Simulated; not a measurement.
A crystal relaxed with r2SCAN+rVV10 has space group P4/mmm (No. 123) and a = 3.817 Å, c = 8.844 Å.

```tsv
atom	site	x	y	z
Lu	1a	0.0000	0.0000	0.0000
Bi	2h	0.5000	0.5000	0.7214
Xx	1b	0.0000	0.0000	0.5000
O	4i	0.5000	0.0000	0.8484
```

With r2SCAN the valence top lies at M and the conduction bottom at Γ, 1.79 eV higher; the smallest vertical gap, at Γ, is 2.05 eV. The HSE06 gap is indirect, 2.45 eV (R to Γ), below the direct gap of 2.72 eV at Γ. Meshes: r2SCAN 6×6×4, HSE06 4×4×2. r2SCAN's ε∞ is 5.4 along x and y, 4.8 along z.

Q: Which element is Xx?
A. H
B. Cl
C. Br
D. I

A: B. Xx is Cl: an 8-atom cell of LuBi2O4Cl started from a crystallographic database. Lu is surrounded by 8 O at 2.33 Å; Bi is surrounded by 4 O at 2.21 Å and 4 Cl at 3.33 Å; Cl is surrounded by 8 Bi at 3.33 Å; O is surrounded by 2 Bi at 2.21 Å and 2 Lu at 2.33 Å.

Spin-unpolarised throughout; all numbers are computed.

Spin-orbit coupling is left out; in compounds of Pb, Bi, Tl or Hg it can lower a gap by up to about 1 eV, split its edges or invert the bands.

The meshes of the hybrids are coarse, so their gaps aren't converged to the digits shown.

Time and hardware: 7 timed runs behind this (inputs of 8 atoms) took 11 s to 3.2 min of wall time each (median 33 s), on 2 threads of AMD EPYC 7R13 (Zen 3), plus one NVIDIA H100 GPU for 2 of the runs. The hosts were shared, and the program was a development build.
